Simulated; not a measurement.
## VO2F — electric field gradients

The cell is a Materials Project structure (computed, not necessarily an observed phase), taken as it stands.

Space group P2_12_12_1 (No. 19); a = 5.0634, b = 5.1134, c = 8.4254 Å.

| site | Wyckoff | site symmetry | x | y | z |
| --- | --- | --- | --- | --- | --- |
| V | 4a | 1 | 0.1305 | 0.6222 | 0.1310 |
| O5 | 4a | 1 | 0.0798 | 0.8969 | 0.2550 |
| O6 | 4a | 1 | 0.9568 | 0.6602 | 0.9652 |
| F | 4a | 1 | 0.1205 | 0.6254 | 0.6150 |

One atom of each set is listed.

The numbers come from a DFT calculation (PBE, plane waves and PAW, scalar-relativistic, 420 eV cutoff, Γ-centred 5×5×3 k-points, Fermi–Dirac smearing 0.02 eV).

C_Q = eQV_zz/h, which is 24.18 MHz for Q = 1 b and V_zz = 10²¹ V/m²; η = (V_xx − V_yy)/V_zz.

51V: I = 7/2, Q = -52.00 mb; 17O: I = 5/2, Q = -25.58 mb. Quadrupole moments are those of Pyykkö's year-2017 table.

```tsv
site	atoms	first shell	V_zz (10²¹ V/m²)	η	C_Q (MHz)
V	4	4 O at 1.66–2.15 Å, 1 F at 1.79 Å	5.86	0.77	-7.37
O5	4	2 V at 1.77–1.84 Å, angle 153°	4.46	0.91	-2.76
O6	4	2 V at 1.66–2.15 Å, angle 142°	-2.88	0.80	1.78
F	4	1 V at 1.79 Å	8.51	0.01	–
```

At F V_zz points along its bond to V (within 4°).

F has no stable isotope with a ground-state quadrupole moment in the table, so no C_Q is given.

At this cell the principal stresses reach 5 GPa in size with PBE, which can matter for small gradients. The largest force is 1.1 eV/Å, so the atoms aren't at the calculated equilibrium and relaxing them would move these values.

The run behind this (16 atoms in its input) took 37 s of wall time on one thread of Intel Xeon Platinum 8259CL (Skylake/Cascade Lake). Command: `dft run input.yaml --threads 1 --pin off --max-ram 2560MiB --backend cpu --events-out ev --progress --plain --runs-dir out`. The host was shared with other jobs. The program was a development build.
